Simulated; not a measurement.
**Notes on BaZrF$_{6}$**

```
Ba Zr F
1.0
     3.83664    5.67279    0.00000
     3.83664   -5.67279    0.00000
     0.00000    0.00000   -5.50546
Ba Zr F
2 2 12
Direct
  0.25000 0.75000 0.55840
  0.75000 0.25000 0.44160
  0.25000 0.25000 0.00000
  0.75000 0.75000 0.00000
  0.43000 0.57000 0.84700
  0.07000 0.93000 0.84700
  0.57000 0.43000 0.15300
  0.93000 0.07000 0.15300
  0.67700 0.92700 0.75300
  0.82300 0.57300 0.75300
  0.92700 0.67700 0.24700
  0.57300 0.82300 0.24700
  0.32300 0.07300 0.24700
  0.17700 0.42700 0.24700
  0.07300 0.32300 0.75300
  0.42700 0.17700 0.75300
```

Method: PBE, no spin polarisation; PAW, plane waves to 420 eV, 4×4×5 Γ-centred mesh, fermi-dirac occupations (width 0.1 eV), atoms fixed.

How is the charge shared?

Bader charges in e: Ba +1.74, Zr +2.81, F -0.76. In the mean Zr gives up most and F takes most.

What is the character of the valence top and the conduction bottom?

Within 0.7 eV of the edges, the states project mainly on F p (98 %) below the gap and on Zr d (76 %) and F p (13 %) above it.

What is the formation energy?

-3.83 eV an atom against the elements' usual phases (free molecules for gases, crystals otherwise, with no correction for O₂ or N₂), so it is bound against them; other compounds may still compete. Relaxing would lower it.

What do density and ELF say about some of the short contacts?

Zr–F at 2.00 Å: least valence density 0.74 e/Å³ and ELF 0.20 there. F–F at 2.32 Å: least valence density 0.22 e/Å³ and ELF 0.06 there, a closed-shell (ionic or weak) contact. Ba–F at 2.59 Å: least valence density 0.24 e/Å³ and ELF 0.10 there, a closed-shell (ionic or weak) contact. Both are smooth PAW fields, read partly inside the augmentation spheres.

Which atom feels the largest force, and which way?

The largest is on F9 (and as large on other atoms): 0.79 eV/Å, components (0.36, -0.48, 0.51). It makes 164° with the line to a nearest neighbour, Zr4 at 2.00 Å, pointing away from it.

Is the cell too large or too small?

The pressure is 4.9 GPa (compression positive), so with the atoms held at these fractions the cell would first expand.

Metal or insulator? Give the gap.

The gap on the k mesh is 6.84 eV; the mesh may miss the band edges, so the true gap of this level can be smaller.

Origin: a database entry at a rescaled volume. Caveats: an odd or shifted mesh can miss the band edges, so this level's true gap may be smaller.

Cost: the run behind this (16 atoms in its input) took 83 s of wall time on one thread (processor not recorded). The program was a development build.
